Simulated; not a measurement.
LiFeAs:

```
As Fe Li
1.0
    -1.50992    1.50992    4.00368
     1.50992   -1.50992    4.00368
     1.50992    1.50992   -4.00368
As Fe Li
1 1 1
Direct
  0.85862 0.85862 0.00000
  0.21249 0.21249 0.00000
  0.53459 0.53459 0.00000
```

Measurements of this composition are mostly on another form, of space group No. 129.

Base run:

* Program: an electronic-structure code
* Functional: PBE
* Potentials or basis: built-in PAW
* Cutoff: 420 eV (not typed: the program's choice for these potentials)
* k mesh: 10 × 10 × 10
* Occupations: fermi-dirac, width 0.05 eV
* Spin: collinear spin, ferromagnetic start
* Starting moments: [0.0, 6.0, 0.0] μB
* Fixed moment: 6 μB

Its results: pressure 51.1 GPa; site moments As +0.60; Fe +3.84; Li +0.31 μB; largest force 1.850 eV/Å.

The run is repeated on the same cell with these changes: fixed moment from 6 μB to 4.5 μB; moments at the start from [0.0, 6.0, 0.0] to [0.0, 4.5, 0.0]. What comes out?

Pressure 34.7 GPa; site moments As +0.33; Fe +3.27; Li +0.18 μB; largest force 1.213 eV/Å.

Caveats: the pressure on the cell as given is tens of GPa; the total moment is fixed, so each spin has its own Fermi level; a cell with one magnetic atom can't hold antiferromagnetic order, which such compounds often take; forces of over 1 eV/Å show positions far from the minimum, so gaps and moduli don't describe the material at rest; the thresholds are loose for stress.

Time and hardware: of two timed runs behind this (PBE single point; inputs of 3 atoms), the shorter took 9 s of wall time and the longer 9.2 s, on 2 threads of Arm Neoverse V2. Launch command: `dft run input.yaml --threads 2 --pin off --max-ram 5632MiB --backend cpu --events-out ev --progress --plain --runs-dir out`. The hosts were shared, so the times are rough. The program was a development build.
